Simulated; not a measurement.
Calculated quadrupolar parameters for ZnIn₂O₄

The cell is a Materials Project structure (computed, not necessarily an observed phase).

```cif
data_ZnIn2O4
_symmetry_space_group_name_H-M 'Fd-3m:1'
_symmetry_Int_Tables_number 227
_cell_length_a 9.0552
_cell_length_b 9.0552
_cell_length_c 9.0552
_cell_angle_alpha 90.000
_cell_angle_beta 90.000
_cell_angle_gamma 90.000
loop_
_atom_site_label
_atom_site_type_symbol
_atom_site_symmetry_multiplicity
_atom_site_Wyckoff_symbol
_atom_site_fract_x
_atom_site_fract_y
_atom_site_fract_z
Zn Zn 8 a 0.7500 0.7500 0.2500
In In 16 d 0.3750 0.3750 0.6250
O O 32 e 0.8811 0.8811 0.3811
```

One atom of each set is listed; the run and its k-mesh use a cell of 14 atoms with edges of 6.40, 6.40, 6.40 Å.

Computed with an electronic-structure code: DFT, r2SCAN, plane waves and PAW, scalar-relativistic, 500 eV cutoff, Γ-centred 5×5×5 k-points, Fermi–Dirac smearing 0.02 eV.

C_Q = eQV_zz/h, which is 24.18 MHz for Q = 1 b and V_zz = 10²¹ V/m²; η = (V_xx − V_yy)/V_zz. ν_Q = 3|C_Q|/[2I(2I − 1)].

⁶⁷Zn: I = 5/2, Q = 122.0 mb; ¹¹⁵In: I = 9/2, Q = 772.0 mb; 17O: I = 5/2, Q = -25.58 mb. Nuclear quadrupole moments: year-2017 set (Pyykkö).

(1) Which values are expected at the nuclei?

Results:

(1) 

```
site  atoms                     first shell  C_Q (MHz)     η  ν_Q (MHz)
  Zn      2                   4 O at 2.06 Å          0     –          0
  In      4                   6 O at 2.21 Å      -20.8  0.00      0.866
   O      8  1 Zn at 2.06 Å, 3 In at 2.21 Å      -2.20  0.00      0.330
```

An axis of threefold or higher order runs through In and O, so V_zz lies along it and η is zero. Zn sits on a cubic site, where every gradient vanishes.

At this cell the r2SCAN pressure is -7 GPa, so with r2SCAN the cell would shrink if it were relaxed. The entry's cell may itself be off. Without spin–orbit coupling (the program notes it for In) the gradients can shift by some per cent, and by up to a factor of two, as the program warns.

Hardware: 1 thread of Intel Xeon Platinum 8259CL CPU @ 2.50GHz (Skylake/Cascade Lake) (x86_64; 32 cores open to the job, memory cap 2.5 GiB, no GPU), a shared host with a load of 0.7 a core. Wall time 36 s, CPU time 36 s, peak memory 1.1 GiB.
